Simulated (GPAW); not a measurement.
# GaP (F-43m) in GPAW: settings compared

Aim: see how the results for GaP move with the level of theory and the settings. Levels: BLYP+D4, PBE, PBEsol. Tasks: relaxation of cell and atoms, single point.

Program: GPAW 26.7.0. These are calculated values, not measurements. Logs are shortened: lines on timing, memory, paths and dates and some standing lists are left out, and cuts for length are marked. The log counts tension as positive stress, the text compression.

**Experimental background.**

From “Stacking defects in GaP nanowires: Electronic structure and optical properties”, 2018, arxiv:1810.01194, for a bulk crystal of GaP at 10 K: band gap 2.34 eV (indirect).

The results are compared with them further down.

### 1 Starting point

The structure is cubic, space group F-43m (No. 216). Conventional cell: a = 5.451 Å, b = 5.451 Å, c = 5.451 Å, α = 90.00°, β = 90.00°, γ = 90.00°. Ga (site symmetry -43m) is surrounded by 4 P at 2.36 Å. Around P (site symmetry -43m) lie 4 Ga at 2.36 Å.

### 2 Relaxation of cell and atoms, BLYP+D4

The input, run.py:

```python
from ase.calculators.mixing import SumCalculator
from ase.filters import FrechetCellFilter
from ase.io import read, write
from ase.optimize import LBFGS
from dftd4.ase import DFTD4
from gpaw import GPAW, PW, setup_paths

setup_paths.insert(0, '.')

atoms = read('POSCAR')

calc = GPAW(mode=PW(600),
            xc='BLYP',
            kpts={'size': (8, 8, 8), 'gamma': True},
            occupations={'name': 'fermi-dirac', 'width': 0.05},
            nbands=11,
            convergence={'density': 1e-05, 'forces': 0.0001},
            eigensolver='davidson',
            maxiter=150,
            txt='gpaw.txt')
atoms.calc = SumCalculator([calc, DFTD4(method='blyp')])
opt = LBFGS(FrechetCellFilter(atoms), trajectory='relax.traj', logfile='-')
done = opt.run(fmax=0.02, steps=40)
calc.write('gs.gpw')
write('result.traj', atoms)
print('Converged:', done)
print('Cell:', atoms.cell.cellpar().round(4))
print('Volume:', round(atoms.get_volume(), 4))
print(atoms.get_scaled_positions().round(5))
```

The input, POSCAR:

```
GaP
1.0
    0.0000000000      2.7252500000      2.7252500000
    2.7252500000      0.0000000000      2.7252500000
    2.7252500000      2.7252500000      0.0000000000
Ga P
1 1
Direct
    0.0000000000      0.0000000000      0.0000000000
    0.7500000000      0.7500000000      0.7500000000
```

Potentials or basis: PAW data sets generated in the run's folder for this functional, pw.

Command:

```console
> gpaw-setup -f BLYP Ga P
> OMP_NUM_THREADS=1 python run.py
```

gpaw.txt:

```text
__  _  _
 | _ |_)|_||  |
 |__||  | ||/\| - 26.7.0

Input parameters:
  mode=PW(ecut=600.0),
  convergence={'density': 1e-05, 'forces': 0.0001},
  eigensolver=Davidson(niter=2),
  kpts=MonkhorstPack(size=(8, 8, 8), gamma=True),
  maxiter=150,
  nbands=11,
  occupations=Occupations(name='fermi-dirac', width=0.05),
  xc=XC(name='BLYP')

Diagonalizing LCAO Hamiltonian
Converting LCAO to pw mode

                    P

       Ga

Atoms  # Å, Bohr magnetons
|   | symbol |        x |        y |        z |    initial magnetic moments |
|---|--------|----------|----------|----------|-----------------------------|
| 0 |     Ga | 0.000000 | 0.000000 | 0.000000 | ( 0.0000,  0.0000,  0.0000) |
| 1 |      P | 4.087875 | 4.087875 | 4.087875 | ( 0.0000,  0.0000,  0.0000) |

Unit cell  # Å
| periodic |        x |        y |        z |  lengths |    angles |
|----------|----------|----------|----------|----------|-----------|
|      yes | 0.000000 | 2.725250 | 2.725250 | 3.854086 | 60.000000 |
|      yes | 2.725250 | 0.000000 | 2.725250 | 3.854086 | 60.000000 |
|      yes | 2.725250 | 2.725250 | 0.000000 | 3.854086 | 60.000000 |

Number of symmetries: 24
Symmetry operations  # r_c * U_cc + t_c -> r_c
|    | kind |            matrix            |
|----|------|------------------------------|
|  0 |  E   |  1, 0, 0,  0, 1, 0,  0, 0, 1 |
|  1 |  σ   |  1, 0, 0,  0, 0, 1,  0, 1, 0 |
|  2 |  σ   |  1, 0,-1,  0, 1,-1,  0, 0,-1 |
|  3 |  C3  |  1, 0,-1,  0, 0,-1,  0, 1,-1 |
|  4 |  C3  |  1,-1, 0,  0,-1, 1,  0,-1, 0 |
|  5 |  σ   |  1,-1, 0,  0,-1, 0,  0,-1, 1 |
|  6 |  σ   |  0, 1, 0,  1, 0, 0,  0, 0, 1 |
|  7 |  C3  |  0, 1, 0,  0, 0, 1,  1, 0, 0 |
|  8 |  C2  |  0, 1,-1,  1, 0,-1,  0, 0,-1 |
|  9 |  S4  |  0, 1,-1,  0, 0,-1,  1, 0,-1 |
| 10 |  C3  |  0, 0, 1,  1, 0, 0,  0, 1, 0 |
| 11 |  σ   |  0, 0, 1,  0, 1, 0,  1, 0, 0 |
| 12 |  S4  |  0, 0,-1,  1, 0,-1,  0, 1,-1 |
| 13 |  C3  |  0, 0,-1,  0, 1,-1,  1, 0,-1 |
| 14 |  S4  |  0,-1, 1,  1,-1, 0,  0,-1, 0 |
| 15 |  C2  |  0,-1, 1,  0,-1, 0,  1,-1, 0 |
| 16 |  C3  |  0,-1, 0,  1,-1, 0,  0,-1, 1 |
[... 140 lines left out ...]
SCF iterations
|iter     | |      energy | eigst |  dens |force |
|---------|-|-------------|-------|-------|------|
|iter:   1| |   -7.847437 | -0.22 |       |      |
|iter:   2| |   -7.808537 | -2.00 | -0.81 |      |
|iter:   3| |   -7.626994 | -1.68 | -0.84 |      |
|iter:   4| |   -7.623198 | -3.30 | -1.55 |      |
|iter:   5| |   -7.623626c| -4.23 | -1.89 |      |
|iter:   6| |   -7.623658c| -5.01 | -2.65 |      |
|iter:   7| |   -7.623660c| -6.26 | -3.44 |      |
|iter:   8| |   -7.623660c| -7.11 | -3.99 |      |
|iter:   9| |   -7.623660c| -8.19c| -5.07c|      |
|iter:  10| |   -7.623660c| -9.03c| -5.77c|-16.18c|
[... 34 lines left out ...]
Gap: 1.721 eV
Transition (v -> c):
  (s=0, k=0, n=3, [0.00, 0.00, 0.00]) -> (s=0, k=28, n=4, [0.50, 0.50, 0.50])
Direct/indirect transitions are different
Direct gap: 1.787 eV
Transition at: (s=0, k=0, n=3, [0.00, 0.00, 0.00])

Stress tensor  # eV/Ang^3
|         x |         y |         z |
|-----------|-----------|-----------|
| -0.050255 |  0.000000 |  0.000000 |
|  0.000000 | -0.050255 | -0.000000 |
|  0.000000 | -0.000000 | -0.050255 |

Forces  # eV/Ang
|       x |        y |       z |
|---------|----------|---------|
| 0.00000 |  0.00000 | 0.00000 |  # Ga   0
| 0.00000 | -0.00000 | 0.00000 |  # P    1

Diagonalizing LCAO Hamiltonian
Converting LCAO to pw mode

                    P

       Ga

Atoms  # Å, Bohr magnetons
|   | symbol |         x |         y |         z |    initial magnetic moments |
|---|--------|-----------|-----------|-----------|-----------------------------|
| 0 |     Ga | -0.000000 | -0.000000 | -0.000000 | ( 0.0000,  0.0000,  0.0000) |
| 1 |      P |  4.092852 |  4.092852 |  4.092852 | ( 0.0000,  0.0000,  0.0000) |

Unit cell  # Å
| periodic |        x |        y |        z |  lengths |    angles |
|----------|----------|----------|----------|----------|-----------|
|      yes | 0.000000 | 2.728568 | 2.728568 | 3.858778 | 59.999999 |
|      yes | 2.728568 | 0.000000 | 2.728568 | 3.858778 | 59.999999 |
|      yes | 2.728568 | 2.728568 | 0.000000 | 3.858778 | 59.999999 |

Number of symmetries: 6
Symmetry operations  # r_c * U_cc + t_c -> r_c
|   | kind |            matrix            |
|---|------|------------------------------|
| 0 |  E   |  1, 0, 0,  0, 1, 0,  0, 0, 1 |
| 1 |  σ   |  1, 0, 0,  0, 0, 1,  0, 1, 0 |
| 2 |  σ   |  0, 1, 0,  1, 0, 0,  0, 0, 1 |
| 3 |  C3  |  0, 1, 0,  0, 0, 1,  1, 0, 0 |
| 4 |  C3  |  0, 0, 1,  1, 0, 0,  0, 1, 0 |
| 5 |  σ   |  0, 0, 1,  0, 1, 0,  1, 0, 0 |
[... 133 lines left out ...]
SCF iterations
|iter     | |      energy | eigst |  dens |force |
|---------|-|-------------|-------|-------|------|
|iter:   1| |   -7.853692 | -0.22 |       |      |
|iter:   2| |   -7.814831 | -2.00 | -0.81 |      |
|iter:   3| |   -7.634368 | -1.68 | -0.84 |      |
|iter:   4| |   -7.630488 | -3.30 | -1.55 |      |
|iter:   5| |   -7.630909c| -4.24 | -1.89 |      |
|iter:   6| |   -7.630941c| -5.02 | -2.66 |      |
|iter:   7| |   -7.630943c| -6.27 | -3.43 |      |
|iter:   8| |   -7.630944c| -7.13 | -3.99 |      |
|iter:   9| |   -7.630944c| -8.20c| -5.07c|      |
|iter:  10| |   -7.630944c| -9.04c| -5.76c|-5.81c|
[... 34 lines left out ...]
Gap: 1.709 eV
Transition (v -> c):
  (s=0, k=0, n=3, [0.00, 0.00, 0.00]) -> (s=0, k=44, n=4, [0.50, 0.00, 0.00])
Direct/indirect transitions are different
Direct gap: 1.755 eV
Transition at: (s=0, k=0, n=3, [0.00, 0.00, 0.00])

Stress tensor  # eV/Ang^3
|         x |         y |         z |
|-----------|-----------|-----------|
| -0.047920 |  0.000000 |  0.000000 |
|  0.000000 | -0.047920 |  0.000000 |
|  0.000000 |  0.000000 | -0.047920 |

Forces  # eV/Ang
|       x |       y |       z |
|---------|---------|---------|
| 0.00000 | 0.00000 | 0.00000 |  # Ga   0
| 0.00000 | 0.00000 | 0.00000 |  # P    1

Interpolating wave functions to new cell

                    P

       Ga

Atoms  # Å, Bohr magnetons
|   | symbol |        x |        y |        z |    initial magnetic moments |
|---|--------|----------|----------|----------|-----------------------------|
| 0 |     Ga | 0.000000 | 0.000000 | 0.000000 | ( 0.0000,  0.0000,  0.0000) |
| 1 |      P | 4.108483 | 4.108483 | 4.108483 | ( 0.0000,  0.0000,  0.0000) |

Unit cell  # Å
| periodic |        x |        y |        z |  lengths |    angles |
|----------|----------|----------|----------|----------|-----------|
|      yes | 0.000000 | 2.738989 | 2.738989 | 3.873515 | 59.999997 |
|      yes | 2.738989 | 0.000000 | 2.738989 | 3.873515 | 59.999997 |
|      yes | 2.738989 | 2.738989 | 0.000000 | 3.873515 | 59.999997 |

Number of symmetries: 6
Symmetry operations  # r_c * U_cc + t_c -> r_c
|   | kind |            matrix            |
|---|------|------------------------------|
| 0 |  E   |  1, 0, 0,  0, 1, 0,  0, 0, 1 |
| 1 |  σ   |  1, 0, 0,  0, 0, 1,  0, 1, 0 |
| 2 |  σ   |  0, 1, 0,  1, 0, 0,  0, 0, 1 |
| 3 |  C3  |  0, 1, 0,  0, 0, 1,  1, 0, 0 |
| 4 |  C3  |  0, 0, 1,  1, 0, 0,  0, 1, 0 |
| 5 |  σ   |  0, 0, 1,  0, 1, 0,  1, 0, 0 |
[... 133 lines left out ...]
SCF iterations
|iter     | |      energy | eigst |  dens |force |
|---------|-|-------------|-------|-------|------|
|iter:   1| |   -7.653777 |       |       |      |
|iter:   2| |   -7.653509 | -4.89 | -2.04 |      |
|iter:   3| |   -7.651810c| -3.96 | -2.07 |      |
|iter:   4| |   -7.651731c| -5.03 | -2.85 |      |
|iter:   5| |   -7.651722c| -5.69 | -3.19 |      |
|iter:   6| |   -7.651722c| -6.39 | -3.63 |      |
|iter:   7| |   -7.651722c| -7.63c| -4.71 |      |
|iter:   8| |   -7.651722c| -8.58c| -5.23c|      |
|iter:   9| |   -7.651722c| -9.81c| -5.91c|-6.61c|

Converged in 9 steps
Energy contributions relative to reference atoms: (reference = -62202.908923)
[... 31 lines left out ...]
Gap: 1.655 eV
Transition (v -> c):
  (s=0, k=0, n=3, [0.00, 0.00, 0.00]) -> (s=0, k=0, n=4, [0.00, 0.00, 0.00])
No difference between direct/indirect transitions

Stress tensor  # eV/Ang^3
|         x |         y |         z |
|-----------|-----------|-----------|
| -0.040838 |  0.000000 |  0.000000 |
|  0.000000 | -0.040838 |  0.000000 |
|  0.000000 |  0.000000 | -0.040838 |

Forces  # eV/Ang
|        x |        y |        z |
|----------|----------|----------|
| -0.00000 | -0.00000 | -0.00000 |  # Ga   0
|  0.00000 |  0.00000 |  0.00000 |  # P    1

# Writing to gs.gpw (mode='')
```

Run time: 53 s. Hardware: 1 thread of Arm Neoverse V1, shared host; peak memory 0.2 GiB.

Results:

```yaml
Free_energy: -9.1971 eV
Relaxed_volume: 20.55 Å³/atom
Relaxed_cell: a = 3.874 Å, b = 3.874 Å, c = 3.874 Å, α = 60.00°, β = 60.00°, γ = 60.00°
Space_group_after_relaxing_to_0.05_Å: F-43m (No. 216)
Energy_gained_by_relaxing: 1.3 meV/atom
Ionic_steps: 3
Pressure_after_relaxing: 0.0 GPa
Band_gap_on_the_k_mesh: 1.66 eV, direct
Dispersion_energy_per_atom: -0.773 eV
```

The path:
```csv
step,energy change (eV),largest force (eV/Å),pressure (GPa),volume (Å³)
1,0.0000,0.0000,1.35,40.48
2,-0.0011,0.0000,1.02,40.63
3,-0.0027,0.0000,0.02,41.10
```

Final structure:
```
CELL_PARAMETERS angstrom
0.00000 2.73899 2.73899
2.73899 0.00000 2.73899
2.73899 2.73899 0.00000
ATOMIC_POSITIONS crystal
Ga 0.00000 0.00000 0.00000
P 0.75000 0.75000 0.75000
```

Caveat: the data sets keep Ga 3d, Li 1s and Be 1s frozen, and some such compounds lay over 1.5 % in volume off other programs; the real-space grid changes only in steps as the cell moves.

### 3 Single point, PBE

The input, run.py:

```python
from ase.dft.bandgap import bandgap
from ase.io import read, write
from ase.units import GPa
from gpaw import GPAW, PW

atoms = read('POSCAR')

calc = GPAW(mode=PW(600),
            xc='PBE',
            kpts={'size': (8, 8, 8), 'gamma': True},
            occupations={'name': 'methfessel-paxton', 'order': 0, 'width': 0.028999999999999998},
            nbands=11,
            convergence={'density': 1e-05, 'energy': 1e-05},
            maxiter=150,
            txt='gpaw.txt')
atoms.calc = calc
energy = atoms.get_potential_energy()
forces = atoms.get_forces()
stress = atoms.get_stress()
calc.write('gs.gpw')
write('result.traj', atoms)
print(f'Energy: {energy:.6f} eV')
print('Forces (eV/A):')
print(forces.round(4))
print('Stress (GPa):', (stress / GPa).round(3))
print('Fermi level:', round(calc.get_fermi_level(), 4), 'eV')
print(f'Gap: {bandgap(calc)[0]:.4f} eV, direct: {bandgap(calc, direct=True)[0]:.4f} eV')
```

POSCAR is that of step 2.

Potentials or basis: GPAW PAW data sets (gpaw-data 1.2.1), pw.

Command:

```console
> OMP_NUM_THREADS=1 python run.py
```

It took 10 s on 1 thread of Arm Neoverse V1, shared host; peak memory 0.15 GiB.

It converged, with:

| Property | Result |
| --- | --- |
| Free energy | -9.0376 eV |
| Pressure | 4.5 GPa |
| Band gap on the k mesh | 1.67 eV, indirect (least direct gap 1.89 eV) |

Levels at points of the mesh, in eV from the valence-band top:
```tsv
k point	band 2	band 3	band 4	band 5	band 6	band 7
(0.00, 0.00, 0.00)	0.00	0.00	0.00	1.89	3.93	3.93
(0.50, 0.50, 0.00)	-6.72	-2.66	-2.66	1.67	1.85	10.64
(0.50, 0.50, 0.50)	-6.60	-1.11	-1.11	1.73	4.75	4.75
```

Caveat: the data sets keep Ga 3d, Li 1s and Be 1s frozen, and some such compounds lay over 1.5 % in volume off other programs.

### 4 Single point, PBE

Changes to run.py since step 3:

```diff
@@ -10,3 +10,3 @@
             kpts={'size': (8, 8, 8), 'gamma': True},
-            occupations={'name': 'methfessel-paxton', 'order': 0, 'width': 0.028999999999999998},
+            occupations={'name': 'methfessel-paxton', 'order': 0, 'width': 0.03},
             nbands=11,
```

POSCAR is that of step 3.

Command:

```console
> OMP_NUM_THREADS=1 python run.py
```

Wall time 10 s (1 thread of Arm Neoverse V1, shared host); peak memory 0.15 GiB.

Results (log left out):

* Free energy: -9.0376 eV
* Pressure: 4.5 GPa
* Band gap on the k mesh: 1.67 eV, indirect (least direct gap 1.89 eV)

Levels at points of the mesh, in eV from the valence-band top:
```csv
k point,band 1,band 2,band 3,band 4,band 5,band 6,band 7
"(0.00, 0.00, 0.00)",-12.46,0.00,0.00,0.00,1.89,3.93,3.93
"(0.50, 0.50, 0.00)",-9.66,-6.72,-2.66,-2.66,1.67,1.85,10.64
"(0.50, 0.50, 0.50)",-10.54,-6.60,-1.11,-1.11,1.73,4.75,4.75
```

Caveat: the data sets keep Ga 3d, Li 1s and Be 1s frozen, and some such compounds lay over 1.5 % in volume off other programs.

### 5 Single point, PBEsol

The input, run.py:

```python
from ase import Atoms
from ase.dft.bandgap import bandgap
from ase.io import write
from ase.units import Bohr, GPa
from gpaw import GPAW, PW, setup_paths
from gpaw.elf import elf_from_dft_calculation

setup_paths.insert(0, '.')

atoms = Atoms(['Ga', 'P'],
              cell=[[0.0, 2.72525, 2.72525],
                    [2.72525, 0.0, 2.72525],
                    [2.72525, 2.72525, 0.0]],
              scaled_positions=[[0.0, 0.0, 0.0],
                                [0.75, 0.75, 0.75]],
              pbc=True)

calc = GPAW(mode=PW(600),
            xc='PBEsol',
            kpts={'size': (8, 8, 8), 'gamma': True},
            occupations={'name': 'methfessel-paxton', 'order': 0, 'width': 0.05},
            nbands=11,
            convergence={'density': 1e-05, 'energy': 1e-05},
            maxiter=150,
            txt='gpaw.txt')
atoms.calc = calc
energy = atoms.get_potential_energy()
forces = atoms.get_forces()
stress = atoms.get_stress()
calc.write('gs.gpw')
write('result.traj', atoms)
print(f'Energy: {energy:.6f} eV')
print('Forces (eV/A):')
print(forces.round(4))
print('Stress (GPa):', (stress / GPa).round(3))
print('Fermi level:', round(calc.get_fermi_level(), 4), 'eV')
print(f'Gap: {bandgap(calc)[0]:.4f} eV, direct: {bandgap(calc, direct=True)[0]:.4f} eV')

# fields on the real-space grid
write('density.cube', atoms, data=calc.get_pseudo_density() * Bohr**3)
write('potential.cube', atoms, data=calc.get_electrostatic_potential())
write('elf.cube', atoms, data=elf_from_dft_calculation(calc).data)
```

Potentials or basis: PAW data sets generated in the run's folder for this functional, pw.

Command:

```console
> gpaw-setup -f PBEsol Ga P
> OMP_NUM_THREADS=1 python run.py
```

It took 13 s on 1 thread of Arm Neoverse V1, shared host; peak memory 0.15 GiB.

The run converged. Its results:

```yaml
Free_energy: -9.8244 eV
Pressure: 1.5 GPa
Band_gap_on_the_k_mesh: 1.53 eV, indirect (least direct gap 1.81 eV)
```

Levels at points of the mesh, in eV from the valence-band top:
```tsv
k point	band 1	band 2	band 3	band 4	band 5	band 6	band 7
(0.00, 0.00, 0.00)	-12.49	0.00	0.00	0.00	1.81	3.87	3.87
(0.50, 0.50, 0.00)	-9.65	-6.77	-2.69	-2.69	1.53	1.75	10.58
(0.50, 0.50, 0.50)	-10.55	-6.66	-1.12	-1.12	1.64	4.68	4.68
```

Caveat: the data sets keep Ga 3d, Li 1s and Be 1s frozen, and some such compounds lay over 1.5 % in volume off other programs.

[end of part 1 of 2]
